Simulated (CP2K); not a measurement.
The system is SiO2.

```
Si O
1.0
     6.93329    0.00000    0.00000
    -5.16163    4.62905    0.00000
    -2.36633   -1.74790    6.27821
Si O
4 8
Direct
  0.14340 0.89817 0.04157
  0.85660 0.10183 0.95843
  0.14340 0.60183 0.74523
  0.85660 0.39817 0.25477
  0.90569 0.90569 0.00000
  0.90569 0.40569 0.50000
  0.03390 0.70843 0.82547
  0.88296 0.20843 0.17453
  0.12464 0.73590 0.23008
  0.50582 0.89456 0.76992
  0.12464 0.39456 0.88874
  0.50582 0.23590 0.11126
```

Base run:

```yaml
Program: CP2K 2026.2
Functional: OLYP
Potentials_or_basis: POTENTIAL_UZH Si GTH-PBE-q4, O GTH-PBE-q6; DZVP-MOLOPT-PBE-GTH basis
Density_cutoff: 11565 eV
k_mesh: 5 × 5 × 5
Occupations: fermi-dirac, width 0.05 eV
Spin: no spin polarisation
```

Its results: band gap on the k mesh 6.72 eV, indirect (least direct gap 6.96 eV); pressure 1.7 GPa.

**Question.** After a change of settings the same cell gave: band gap on the k mesh 8.31 eV, indirect (least direct gap 8.57 eV); pressure 2.3 GPa. Which change was it?
A. functional from OLYP to PBEsol
B. functional from OLYP to LDA
C. functional from OLYP to TASK
D. functional from OLYP to BEEF-vdW

**Answer.** C.

TASK gives the wider gap, since meta-GGAs in the generalised Kohn-Sham scheme recover part of the derivative discontinuity.

Caveats: the potentials were made for another functional, which shifts forces and pressure; an odd mesh through Γ misses points on the zone boundary, where band edges often lie; the basis of atomic orbitals isn't converged, which shifts pressures, moduli and gaps.

Runs at the PBE level aren't shown here.

Timing: 6 timed runs behind this (inputs of 12 atoms) took 63 s to 2.4 min of wall time each (median 95 s), on 2 MPI ranks of Arm Neoverse V1. Of these: LDA single point, 63 s; PBEsol single point, 74 s; BEEF-vdW single point, 99 s; OLYP single point, 2 min; TASK single point, 2.4 min. Launch command: `OMP_NUM_THREADS=1 mpirun -n 2 cp2k.psmp -i sio2_scf.inp -o sio2_scf.out`. This isn't a like-for-like benchmark. The hosts were shared with other jobs, which can slow a run.
